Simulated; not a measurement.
The system is TlBi2.

```
Bi Tl
1.0
     5.70866    0.00000    0.00000
    -2.85433    4.94385    0.00000
     0.00000    0.00000    3.39376
Bi Tl
2 1
Direct
  0.33333 0.66667 0.50000
  0.66667 0.33333 0.50000
  0.00000 0.00000 0.00000
```

The cell is a database's computed one.

Base run:

* Program: an electronic-structure code
* Functional: BLYP
* Potentials or basis: built-in PAW
* Cutoff: 420 eV
* Density cutoff: 1680 eV
* k mesh: 6 × 6 × 8
* Occupations: fermi-dirac, width 0.05 eV
* Spin: no spin polarisation

Its results: band gap on the k mesh none (metal or under the smearing width); pressure 4.4 GPa.

Question: The run is repeated on the same cell with these changes: functional from BLYP to r2SCAN; cutoff from 420 eV to 500 eV; density cutoff from 1680 eV to 2000 eV. What comes out?

Answer: Band gap on the k mesh none (metal or under the smearing width); pressure 0.1 GPa.

Caveats: spin-orbit coupling is left out, which moves the levels of the heavy elements; the PAW data sets come from PBE, with cores solved anew for the run's functional, which leaves a small shift of forces and pressure; the potentials were made for another functional, which shifts forces and pressure (some runs).

Not every run made on this cell is shown here.

Wall times with 3 atoms in the input: BLYP band structure, 15 s on one thread of Intel Xeon at 2.3 GHz; r2SCAN band structure, 38 s on 2 threads of Intel Xeon at 2.5 GHz (Skylake/Cascade Lake). This isn't a like-for-like benchmark. The hosts were shared, so the times are rough. The program was a development build.
